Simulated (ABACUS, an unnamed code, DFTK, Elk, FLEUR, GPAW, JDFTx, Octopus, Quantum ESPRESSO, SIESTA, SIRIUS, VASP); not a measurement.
One calculation of AlN, 12 ways

```xyz
2
Lattice="0.0000 2.1840 2.1840 2.1840 0.0000 2.1840 2.1840 2.1840 0.0000" Properties=species:S:1:pos:R:3 pbc="T T T"
Al    0.0000    0.0000    0.0000
N     1.0920    1.0920    1.0920
```

Measurements of this composition are mostly on another form, of space group No. 186.

Alike in all runs: task single point; functional PBEsol; k mesh 10 × 10 × 10; occupations fermi-dirac, width 0.05 eV; no spin polarisation; no spin-orbit coupling. Pressure is positive in compression and, in plane waves, holds the error of the finite cutoff.

```tsv
program and potentials	plane-wave cutoff (eV)	notes	band gap (eV)	pressure (GPa)
ABACUS, PseudoDojo NC SR 0.4.1 PBEsol standard, plane waves	1143	-	3.19	1.22
JDFTx, PseudoDojo-SR-PBEsol-0.4.1-standard with smoothed tails	1143	-	3.19	1.23
Elk, all-electron APW+lo, large basis	-	-	3.19	-
SIESTA, files PseudoDojo sr-pbesol-0.4.1-standard, DZP (energy shift 0.003 Ry)	-	atomic basis	3.14	3.07
DFTK, PseudoDojo SR PBEsol 0.4.1 standard (PBEsol)	1143	-	3.19	1.22
FLEUR, all-electron, FLAPW	-	-	3.19	-
VASP, PBE PAW files Al, N, 520 eV	520	potentials made for PBE	3.19	1.33
unnamed code, all-electron LAPW, scalar-relativistic	-	-	3.19	1.20
Octopus, pseudodojo_pbesol (PseudoDojo 0.4, PBEsol)	-	-	3.19	-
GPAW, PAW data sets generated for this functional	800	-	3.18	2.21
Quantum ESPRESSO, GBRV 1.5 PBEsol	612	-	3.18	1.69
SIRIUS, PseudoDojo 0.4.1 PBEsol standard (scalar relativistic)	1152	-	3.19	1.22
```

The band gap spans 3.14 (SIESTA, files PseudoDojo sr-pbesol-0.4.1-standard, DZP (energy shift 0.003 Ry)) to 3.19 eV (unnamed code, all-electron LAPW, scalar-relativistic), with all-electron results at 3.19. The pressure spans 1.20 (unnamed code, all-electron LAPW, scalar-relativistic) to 3.07 GPa (SIESTA, files PseudoDojo sr-pbesol-0.4.1-standard, DZP (energy shift 0.003 Ry)), with all-electron results at 1.20. The pressure on the cell as given of SIESTA, files PseudoDojo sr-pbesol-0.4.1-standard, DZP (energy shift 0.003 Ry) lies far from the others; the cause wasn't traced. The gap is indirect and read on the mesh alone. Rows in atomic bases carry the error of their basis and grid, which can be large.

Differences between rows come from potentials, basis sets and numerical settings, since the functional is the same but for its coding. Runs on potential files found faulty are left out.

The gap of zinc-blende AlN is almost independent of the implementation, including the all-electron ones, so its size reflects the functional rather than the potentials. It is wide because the bonding is strongly polar: the valence-band top is mainly N 2p, while the conduction states have substantial Al character. Even so, the value lies well below the known gap of this polymorph, as expected of Kohn-Sham gaps from a semilocal functional, which lack the derivative discontinuity. Close agreement between codes is therefore no evidence of agreement with experiment. The indirect gap is characteristic of the cubic stacking, whereas wurtzite AlN has a direct one.

Pressure separates the runs more clearly, since it depends on how the total energy changes with strain. Cutoff alone doesn't order the values: VASP has the lowest cutoff, yet lies closer to the all-electron pressure than GPAW or the GBRV run. The positive sign throughout suggests that PBEsol would favour a slightly larger cell. Because the geometry is fixed, these pressure differences don't feed into the gaps, as they would after separate relaxations.

Run times:

|  | ABACUS | JDFTx | Elk | SIESTA | DFTK | FLEUR | VASP | unnamed code | Octopus | GPAW | Quantum ESPRESSO | SIRIUS |
| --- | --- | --- | --- | --- | --- | --- | --- | --- | --- | --- | --- | --- |
| wall time | - | - | - | - | - | - | - | 8.7 s | - | - | - | - |
| run on | 4 cores (one MPI rank each) | 1 thread | 4 threads | 1 thread | 1 thread | 1 thread | 1 core | 1 thread | 1 thread | 1 thread | 2 cores (one MPI rank each) | 1 thread |
| processor | Intel Xeon Platinum 8488C (Sapphire Rapids) | Arm Neoverse V2 | Intel Xeon at 2.5 GHz (Skylake/Cascade Lake) | AMD EPYC 7R43 (Zen 3) | Intel Xeon 6975P-C (Granite Rapids) | Arm Neoverse V1 | Intel Xeon Platinum 8488C (Sapphire Rapids) | Arm Neoverse V2 | Intel Xeon 6975P-C (Granite Rapids) | Intel Xeon Platinum 8488C (Sapphire Rapids) | AMD EPYC 7R43 (Zen 3) | Arm Neoverse V2 |
| launch command | `OMP_NUM_THREADS=1 mpirun -np 4 abacus > log` | `jdftx -c 1 -i AlN.in -o AlN.out` | `OMP_NUM_THREADS=4 elk` | `siesta < AlN.fdf > AlN.out 2>&1` | `julia --threads=1 run.jl` | `inpgen -f crystal.txt -profile fastHighL; fleur_MPI` | `mpirun -np 1 vasp_std > vasp.out` | `dft run input.yaml --threads 1 --pin off --max-ram 3072MiB --backend cpu --events-out ev --progress --plain --runs-dir out` | `OMP_NUM_THREADS=1 octopus > out.log` | `gpaw-setup -f PBEsol Al N; OMP_NUM_THREADS=1 python run.py` | several commands | several commands |

Each time is that of a single run on a shared host, so it is rough. A time includes anything else that the run computed. The unnamed code was a development build. Quantum ESPRESSO was version 7.5.
